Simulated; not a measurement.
**MgSc: convergence with scf exx energy threshold**

Input of the first run (scf exx energy threshold 0.01); the others differ in this setting and in those tied to it:

input.yaml

```yaml
crystal:
  lattice:
    - [3.59645124, 0.0, 0.0]
    - [0.0, 3.59645124, 0.0]
    - [0.0, 0.0, 3.59645124]
  atoms:
    - { symbol: Sc, position: [0.5, 0.5, 0.5] }
    - { symbol: Mg, position: [0.0, 0.0, 0.0] }
hamiltonian:
  xc: hse06
  pseudopotentials: { kind: paw }
kpoints:
  mp_grid: { grid: [4, 4, 4] }
scf:
  occupations: { method: gaussian, width: 0.1 }
  exx: { energy_threshold: 0.01 }
output:
  forces: true
  stress: true
  eigenvalues: true
```

Potentials or basis: built-in PAW.

The run is started by

```sh
$ dft run input.yaml --threads 2 --pin off --max-ram 5632MiB --backend cpu --events-out ev --progress --plain --runs-dir out
```

The cell comes from a database or a generator and needn't be the stable form of this composition.

Hardware: 2 threads of Intel(R) Xeon(R) Processor @ 2.50GHz (Skylake/Cascade Lake), with other jobs on the host.

```csv
scf exx energy threshold,"energy less the tightest run, at zero smearing (meV/atom)",SCF cycles,CPU time (s),peak memory (GiB)
0.01,0.00,18,36,0.71
0.001,0.00,18,35,0.71
0.0001,0.00,18,36,0.71
1e-05,0.00,18,35,0.71
1e-06,0.00,19,36,0.71
1e-07,0.00,22,39,0.71
```

Against the tightest run, the energy stays within 1 meV/atom from 0.01 on. The tightest run that finished is the yardstick and may itself not be fully converged.

Caveat, for the tightest run too: the k mesh is coarse (spacing up to 0.44 Å⁻¹), so the values aren't converged, least of all with exact exchange.
